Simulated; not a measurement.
# TiAl under changes of volume

One of the cells (16.653 Å³/atom); the others are scaled copies at fixed shape and fractional positions:

```
CELL_PARAMETERS angstrom
2.86726 0.00000 0.00000
-1.43363 2.48312 0.00000
0.00000 0.00000 4.67808
ATOMIC_POSITIONS crystal
Ti 0.00000 0.00000 0.00000
Al 0.33333 0.66667 0.50000
```

The cell comes from a database or a generator and needn't be the stable form of this composition.

| Quantity | Value |
| --- | --- |
| Program | unnamed code |
| Functional | r2SCAN |
| Potentials or basis | all-electron LAPW, scalar-relativistic |
| Cutoff | 225 eV (chosen from the basis error) |
| Basis error allowed | 0.001 eV/atom |
| k mesh | 11 × 11 × 6 |
| Occupations | fermi-dirac, width 0.05 eV |
| Spin | no spin polarisation |

```tsv
volume (Å³/atom)	energy over the lowest point (meV/atom)	pressure (GPa)
15.654	?	?
15.987	5.30	3.8
16.320	0.14	1.3
16.653	0.00	-1.0
16.986	4.41	-3.1
17.320	12.95	-5.0
17.653	25.28	-6.8
```

Task: What does the run at 15.654 Å³/atom give?

Result: Energy over the lowest point 15.95 meV/atom; pressure 6.6 GPa.

Worked out: A Birch-Murnaghan fit of order 3 (a polynomial in V^(-2/3)) to the other rows has its minimum at 16.50 Å³/atom with B0 = V·E''(V) = 113 GPa and B' = 3.7 at fixed shape and positions, which overstates the stiffness. It gives 15.95 meV/atom at 15.654 Å³/atom, against the run's 15.95, and -dE/dV = 6.5 GPa, against 6.6.

Energies are extrapolated to zero smearing.

Timing: 7 timed runs behind this (r2SCAN single point; inputs of 2 atoms) needed 15 to 20 s of wall time each (median 16 s), on one thread of Intel Xeon at 2.7 GHz. Launch command: `dft run input.yaml --threads 1 --pin off --max-ram 3072MiB --backend cpu --events-out ev --progress --plain --runs-dir out`. The hosts were shared, and the program was a development build.
